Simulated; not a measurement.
Swapping elements in the structure of Ti3C2

The calculation used DFT r2SCAN, scalar-relativistic, plane waves, PAW. Run with 500 eV cutoff, 12×12×4 k-mesh, Gaussian smearing of 0.10 eV, no spin polarisation.

Starting point, cell and atoms relaxed:

```yaml
crystal:
  lattice:
    - [3.06405, 0.00000, 0.00000]
    - [-1.53202, 2.65354, 0.00000]
    - [0.00000, 0.00000, 15.11852]
  atoms:
    - { symbol: Ti, position: [0.33333, 0.66667, 0.84420] }
    - { symbol: Ti, position: [0.66667, 0.33333, 0.34420] }
    - { symbol: Ti, position: [0.66667, 0.33333, 0.15580] }
    - { symbol: Ti, position: [0.33333, 0.66667, 0.65580] }
    - { symbol: Ti, position: [0.00000, 0.00000, 0.00000] }
    - { symbol: Ti, position: [0.00000, 0.00000, 0.50000] }
    - { symbol: C, position: [0.66667, 0.33333, 0.91416] }
    - { symbol: C, position: [0.33333, 0.66667, 0.41416] }
    - { symbol: C, position: [0.66667, 0.33333, 0.58584] }
    - { symbol: C, position: [0.33333, 0.66667, 0.08584] }
```

Each substitution replaces an element on all its sites; cell and atoms are then relaxed within the symmetry of the start. The crystals needn't be the stable forms of their compositions. Lengths are those of the primitive cell. Mesh and smearing follow each crystal's size and gap, and all runs are without spin polarisation.

Energies of formation count from the elements' standard states in the same functional (gases as molecules, bromine and mercury as crystals, carbon as graphite, phosphorus as black phosphorus), at zero temperature and without zero-point motion.

Spin-orbit coupling is left out, which matters for the bands and energies of heavy elements.

| change | formula | V (Å³/atom) | a (Å) | b (Å) | c (Å) | gap (eV) | space group | ΔH_f (eV/atom) |
| --- | --- | --- | --- | --- | --- | --- | --- | --- |
| none | Ti3C2 | 12.29 | 3.064 | 3.064 | 15.119 | metal | P6_3/mmc (194) | -0.824 |
| C→Pb, Ti→Zr | Zr3Pb2 | 24.34 | 3.263 | 3.263 | 26.402 | metal | P6_3/mmc (194) | 0.028 |
| C→Pb, Ti→Hf | Hf3Pb2 | 23.76 | 3.221 | 3.221 | 26.452 | metal | P6_3/mmc (194) | 0.223 |
| C→Ge | Ti3Ge2 | 18.75 | 3.545 | 3.545 | 17.225 | metal | P6_3/mmc (194) | -0.086 |

Time and hardware: 10 of the runs behind this took 4.8 s to 4.6 min of wall time each (median 32 s), on 1 to 4 threads of AMD EPYC (Zen 3) or virtual AMD Turin (Zen 5), where recorded. Launch command of the longest: `dft run input.yaml --threads 2 --pin off --max-ram 5120MiB --backend cpu --events-out ev --progress --plain --runs-dir out`. Some hosts were shared, so the times are rough. The program was a development build.
